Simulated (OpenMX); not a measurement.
# HgTe in OpenMX: reference runs

Reference runs on HgTe: the cell as given.

Everything below comes from runs of OpenMX 3.8.5. Logs are shortened: lines on timing, memory, paths and dates and some standing lists are left out, and cuts for length are marked.

### Step 1. The cell of the first run

The cell holds a slab with vacuum, 6 atoms: a = 4.559 Å, b = 4.559 Å, c = 23.375 Å, α = 90.00°, β = 90.00°, γ = 120.00°.

### Step 2. Single point, PBE (the (1 1 1) slab of HgTe, cut from the database cell, not relaxed)

HgTe.dat reads:

```
System.CurrrentDirectory             ./
System.Name                          HgTe
DATA.PATH                            ./DFT_DATA13
level.of.stdout                      1
level.of.fileout                     1
Species.Number                       3
<Definition.of.Atomic.Species
  Te  Te7.0-s3p2d2f1         Te_PBE13
  Hg  Hg8.0-s3p2d2f1         Hg_PBE13
  E   H7.0-s2p1              E
Definition.of.Atomic.Species>

Atoms.Number                         8
Atoms.SpeciesAndCoordinates.Unit     FRAC
<Atoms.SpeciesAndCoordinates
    1  Te    0.0000000000    0.0000000000    0.3208570059   8.000  8.000
    2  Hg    0.3333333333    0.6666666667    0.3606665602   9.000  9.000
    3  Te    0.3333333333    0.6666666667    0.4800952229   8.000  8.000
    4  Hg    0.6666666667    0.3333333333    0.5199047771   9.000  9.000
    5  Te    0.6666666667    0.3333333333    0.6393334398   8.000  8.000
    6  Hg    0.0000000000    0.0000000000    0.6791429941   9.000  9.000
    7  E     0.0000000000    0.0000000000    0.7732610492   0.000  0.000
    8  E     0.0000000000    0.0000000000    0.2267389508   0.000  0.000
Atoms.SpeciesAndCoordinates>

Atoms.UnitVectors.Unit               Ang
<Atoms.UnitVectors
     4.5587174183   -0.0000000000    0.0000000000
    -2.2793587092    3.9479650929    0.0000000000
     0.0000000000    0.0000000000   23.3748986673
Atoms.UnitVectors>

scf.XcType                           GGA-PBE
scf.SpinPolarization                 off
scf.ElectronicTemperature            580.226
scf.energycutoff                     500.0
scf.maxIter                          100
scf.EigenvalueSolver                 band
scf.Kgrid                            7 7 1
scf.Mixing.Type                      rmm-diisk
scf.Init.Mixing.Weight               0.05
scf.Min.Mixing.Weight                0.001
scf.Max.Mixing.Weight                0.3
scf.Mixing.History                   25
scf.Mixing.StartPulay                8
scf.criterion                        1.0e-8
MD.Type                              nomd
```

Potentials or basis: OpenMX 2013 PBE set, Te7.0-s3p2d2f1, Hg8.0-s3p2d2f1, grid cutoff 500 Ry.

The run is started by

```sh
$ openmx HgTe.dat -nt 1 > HgTe.std
```

HgTe.out:

```text
Required cutoff energy (Ryd) for 3D-grids = 500.0000
      Used cutoff energy (Ryd) for 3D-grids = 517.0624, 517.0624, 501.9075
  Num. of grids of a-, b-, and c-axes = 54, 54, 315

  Num.Grid1.    54
  Num.Grid2.    54
  Num.Grid3.   315

  Cell_Volume =   2838.979265110445 (Bohr^3)
  GridVol     =      0.003090751916 (Bohr^3)
  Cell vectors (bohr) of the grid cell (gtv)
    gtv_a =  0.159531977406, -0.000000000000,  0.000000000000
    gtv_b = -0.079765988705,  0.138158745149,  0.000000000000
    gtv_c =  0.000000000000,  0.000000000000,  0.140229058705
    |gtv_a| =  0.159531977406
    |gtv_b| =  0.159531977407
    |gtv_c| =  0.140229058705

***********************************************************

***********************************************************
                  SCF history at MD= 1
***********************************************************

   SCF=   1  NormRD=  1.000000000000  Uele= -108.211983226518
   SCF=   2  NormRD=  1.797862823555  Uele= -108.536639611392
   SCF=   3  NormRD=  1.771855977111  Uele= -108.567677227844
   SCF=   4  NormRD=  1.061236108374  Uele= -109.345478852110
   SCF=   5  NormRD=  0.632864214838  Uele= -109.823051498997
   SCF=   6  NormRD=  0.436381945755  Uele= -110.135074032661
   SCF=   7  NormRD=  0.320820944701  Uele= -110.345533499845
   SCF=   8  NormRD=  0.239871998410  Uele= -110.491615458382
   SCF=   9  NormRD=  0.235407066529  Uele= -111.006132537845
   SCF=  10  NormRD=  0.175131465264  Uele= -111.012963519554
[... 4 lines left out ...]
   SCF=  15  NormRD=  0.000262571363  Uele= -111.111848303032
   SCF=  16  NormRD=  0.000158679204  Uele= -111.111860072948
   SCF=  17  NormRD=  0.000059818678  Uele= -111.111814826696
   SCF=  18  NormRD=  0.000011319702  Uele= -111.111801466779
   SCF=  19  NormRD=  0.000003186453  Uele= -111.111808725598
   SCF=  20  NormRD=  0.000000818002  Uele= -111.111807629763
   SCF=  21  NormRD=  0.000000144936  Uele= -111.111807431533
   SCF=  22  NormRD=  0.000000016069  Uele= -111.111807493942
   SCF=  23  NormRD=  0.000000007066  Uele= -111.111807482896
   SCF=  24  NormRD=  0.000000000988  Uele= -111.111807481025

***********************************************************
        Total energy (Hartree) at MD = 1
***********************************************************

  Uele.       -111.111807481025

  Ukin.        321.755653498996
  UH0.       -4315.547859034851
  UH1.           0.020520461343
  Una.        -232.859346179239
  Unl.        -102.188710815993
  Uxc0.        -61.237807055473
  Uxc1.        -61.237807055473
  Ucore.      3772.686078566797
  Uhub.          0.000000000000
  Ucs.           0.000000000000
  Uzs.           0.000000000000
  Uzo.           0.000000000000
  Uef.           0.000000000000
  UvdW           0.000000000000
  Utot.       -678.609277613894

  Note:
[... 19 lines left out ...]
  (see also PRB 72, 045121(2005) for the energy contributions)

  Chemical potential (Hartree)      -0.155423790296

***********************************************************
           Eigenvalues (Hartree) of SCF KS-eq.
***********************************************************

   Chemical Potential (Hatree) =  -0.15542379029624
   Number of States            = 101.99999999999999
   Eigenvalues
              Up-spin           Down-spin

   kloop=0
   k1=  -0.42857 k2=  -0.42857 k3=   0.00000

    1   -2.51585166128535  -2.51585166128535
    2   -2.51571773694970  -2.51571773694970
    3   -2.51335669034104  -2.51335669034104
    4   -2.50314937581220  -2.50314937581220
    5   -2.50283171702636  -2.50283171702636
    6   -2.50270160849341  -2.50270160849341
[... 49 lines left out ...]
   56   -0.01763967133197  -0.01763967133197
   57    0.01047069843502   0.01047069843502
   [... 109 higher levels ...]

   kloop=1
   k1=  -0.42857 k2=  -0.28572 k3=   0.00000

    1   -2.51585121521705  -2.51585121521705
    2   -2.51570970173910  -2.51570970173910
    3   -2.51335535238793  -2.51335535238793
    4   -2.50314553501707  -2.50314553501707
    5   -2.50283401357951  -2.50283401357951
    6   -2.50269339216833  -2.50269339216833
[... 49 lines left out ...]
   56   -0.00507979145411  -0.00507979145411
   57    0.01798052408896   0.01798052408896
   [... 109 higher levels ...]

   [... 22 further k-points ...]

   kloop=24
   k1=   0.00000 k2=  -0.00000 k3=   0.00000

    1   -2.51594569381793  -2.51594569381793
    2   -2.51581956405512  -2.51581956405512
    3   -2.51339667504244  -2.51339667504244
    4   -2.50318598782655  -2.50318598782655
    5   -2.50292841166743  -2.50292841166743
    6   -2.50280328552725  -2.50280328552725
[... 49 lines left out ...]
   56   -0.00708105740518  -0.00708105740518
   57   -0.00707269546959  -0.00707269546959
   [... 109 higher levels ...]

***********************************************************
                   Mulliken populations
***********************************************************

  Total spin moment (muB)   0.000000000

                    Up spin      Down spin     Sum           Diff
      1   Te      8.059443512  8.059443512  16.118887025   0.000000000
      2   Hg      8.943826084  8.943826084  17.887652167   0.000000000
      3   Te      8.067437913  8.067437913  16.134875825   0.000000000
      4   Hg      8.923600189  8.923600189  17.847200377   0.000000000
      5   Te      8.064359183  8.064359183  16.128718366   0.000000000
      6   Hg      8.923243097  8.923243097  17.846486194   0.000000000
      7    E     -0.000015722 -0.000015722  -0.000031443   0.000000000
      8    E      0.018105744  0.018105744   0.036211489   0.000000000

 Sum of MulP: up   =    51.00000 down          =    51.00000
              total=   102.00000 ideal(neutral)=   102.00000

  Decomposed Mulliken populations

    1   Te          Up spin      Down spin     Sum           Diff
            multiple
  s           0    0.932437761  0.932437761   1.864875523   0.000000000
   sum over m      0.932437761  0.932437761   1.864875523   0.000000000
  s           1   -0.001493694 -0.001493694  -0.002987387   0.000000000
   sum over m     -0.001493694 -0.001493694  -0.002987387   0.000000000
  s           2   -0.004536767 -0.004536767  -0.009073534   0.000000000
   sum over m     -0.004536767 -0.004536767  -0.009073534   0.000000000
   sum over m+mul  0.926407300  0.926407300   1.852814601   0.000000000
  px          0    0.626713043  0.626713043   1.253426086   0.000000000
  py          0    0.627341563  0.627341563   1.254683127   0.000000000
  pz          0    0.765979524  0.765979524   1.531959048   0.000000000
   sum over m      2.020034131  2.020034131   4.040068261   0.000000000
  px          1   -0.003057859 -0.003057859  -0.006115717   0.000000000
  py          1   -0.003045477 -0.003045477  -0.006090953   0.000000000
  pz          1   -0.001091101 -0.001091101  -0.002182202   0.000000000
   sum over m     -0.007194436 -0.007194436  -0.014388873   0.000000000
   sum over m+mul  2.012839694  2.012839694   4.025679388   0.000000000
  d3z^2-r^2   0    0.999665815  0.999665815   1.999331629   0.000000000
  dx^2-y^2    0    0.999845817  0.999845817   1.999691634   0.000000000
  dxy         0    0.999871641  0.999871641   1.999743282   0.000000000
  dxz         0    1.000004575  1.000004575   2.000009150   0.000000000
  dyz         0    1.000003350  1.000003350   2.000006700   0.000000000
   sum over m      4.999391198  4.999391198   9.998782395   0.000000000
  d3z^2-r^2   1    0.014290675  0.014290675   0.028581351   0.000000000
  dx^2-y^2    1    0.023565306  0.023565306   0.047130613   0.000000000
  dxy         1    0.023577260  0.023577260   0.047154520   0.000000000
  dxz         1    0.015246383  0.015246383   0.030492767   0.000000000
  dyz         1    0.015254260  0.015254260   0.030508521   0.000000000
   sum over m      0.091933885  0.091933885   0.183867771   0.000000000
   sum over m+mul  5.091325083  5.091325083  10.182650166   0.000000000
  f5z^2-3r^2  0    0.003513406  0.003513406   0.007026811   0.000000000
  f5xz^2-xr^2 0    0.003727383  0.003727383   0.007454765   0.000000000
  f5yz^2-yr^2 0    0.003725838  0.003725838   0.007451675   0.000000000
  fzx^2-zy^2  0    0.003270824  0.003270824   0.006541649   0.000000000
  fxyz        0    0.003279767  0.003279767   0.006559534   0.000000000
  fx^3-3*xy^2 0    0.008355967  0.008355967   0.016711934   0.000000000
  f3yx^2-y^3  0    0.002998250  0.002998250   0.005996500   0.000000000
   sum over m      0.028871435  0.028871435   0.057742869   0.000000000
   sum over m+mul  0.028871435  0.028871435   0.057742869   0.000000000
[... 206 lines left out ...]
    7    E          Up spin      Down spin     Sum           Diff
            multiple
  s           0   -0.000210803 -0.000210803  -0.000421605   0.000000000
   sum over m     -0.000210803 -0.000210803  -0.000421605   0.000000000
  s           1   -0.000813733 -0.000813733  -0.001627466   0.000000000
   sum over m     -0.000813733 -0.000813733  -0.001627466   0.000000000
   sum over m+mul -0.001024536 -0.001024536  -0.002049071   0.000000000
  px          0    0.002612429  0.002612429   0.005224859   0.000000000
  py          0    0.002611795  0.002611795   0.005223591   0.000000000
  pz          0   -0.004215411 -0.004215411  -0.008430821   0.000000000
   sum over m      0.001008814  0.001008814   0.002017628   0.000000000
   sum over m+mul  0.001008814  0.001008814   0.002017628   0.000000000

    8    E          Up spin      Down spin     Sum           Diff
            multiple
  s           0    0.012174032  0.012174032   0.024348063   0.000000000
   sum over m      0.012174032  0.012174032   0.024348063   0.000000000
  s           1    0.004272218  0.004272218   0.008544435   0.000000000
   sum over m      0.004272218  0.004272218   0.008544435   0.000000000
   sum over m+mul  0.016446249  0.016446249   0.032892498   0.000000000
  px          0    0.002656130  0.002656130   0.005312261   0.000000000
  py          0    0.002661256  0.002661256   0.005322513   0.000000000
  pz          0   -0.003657892 -0.003657892  -0.007315784   0.000000000
   sum over m      0.001659495  0.001659495   0.003318990   0.000000000
   sum over m+mul  0.001659495  0.001659495   0.003318990   0.000000000

***********************************************************
       xyz-coordinates (Ang) and forces (Hartree/Bohr)
***********************************************************

<coordinates.forces
  8
    1    Te     0.00000   0.00000   7.50000  -0.000121018134 -0.000001700625 -0.008727259777
    2    Hg    -0.00000   2.63198   8.43054   0.000130491139 -0.000003717169 -0.010033561043
    3    Te    -0.00000   2.63198  11.22218  -0.000122524093 -0.000000879961  0.009312853152
    4    Hg     2.27936   1.31599  12.15272   0.000122409677  0.000000924687 -0.008957766093
    5    Te     2.27936   1.31599  14.94435  -0.000111414851 -0.000007332373  0.016772364538
    6    Hg     0.00000   0.00000  15.87490   0.000096206524  0.000016075403  0.002521039734
    7     E     0.00000   0.00000  18.07490  -0.000001161385  0.000000672627 -0.000149552694
    8     E     0.00000   0.00000   5.30000   0.000006938913 -0.000004000902 -0.000042490577
coordinates.forces>

***********************************************************
       Fractional coordinates of the final structure
***********************************************************

     1     Te     0.00000000000000   0.00000000000000   0.32085700590000
     2     Hg     0.33333333330000   0.66666666670000   0.36066656020000
     3     Te     0.33333333330000   0.66666666670000   0.48009522290000
     4     Hg     0.66666666670000   0.33333333330000   0.51990477710000
     5     Te     0.66666666670000   0.33333333330000   0.63933343980000
     6     Hg     0.00000000000000   0.00000000000000   0.67914299410000
     7      E     0.00000000000000   0.00000000000000   0.77326104920000
     8      E     0.00000000000000   0.00000000000000   0.22673895080000
```

It took 6.2 min on 1 thread of AMD EPYC 7R43 (Zen 3), shared host; peak memory 3.1 GiB.

Results:

* Free energy: -18465.9195 eV
* Largest force: 0.862 eV/Å
* Band gap on the k mesh: none (metal or under the smearing width)
* Mulliken charges: Te -0.12, -0.13; Hg +0.11, +0.15 e

Forces in eV/Å, atoms in the order of the input:
```
Te  -0.006  0.000 -0.449
Hg   0.007  0.000 -0.516
Te  -0.006  0.000  0.479
Hg   0.006  0.000 -0.461
Te  -0.006  0.000  0.862
Hg   0.005  0.001  0.130
```

Levels at points of the mesh, in eV from the Fermi level:
| k point | band 49 | band 50 | band 51 | band 52 | band 53 | band 54 |
| --- | --- | --- | --- | --- | --- | --- |
| (0.00, 0.00, 0.00) | -0.80 | -0.04 | 0.18 | 0.19 | 0.45 | 1.18 |

Caveat: Mulliken charges move with the basis; the slab has no dipole correction and its potential slopes in the vacuum, so the work function isn't listed; the basis of atomic orbitals isn't converged, which shifts pressures, moduli and gaps. The run has no spin-orbit coupling, so splittings on Hg, Te are missing.
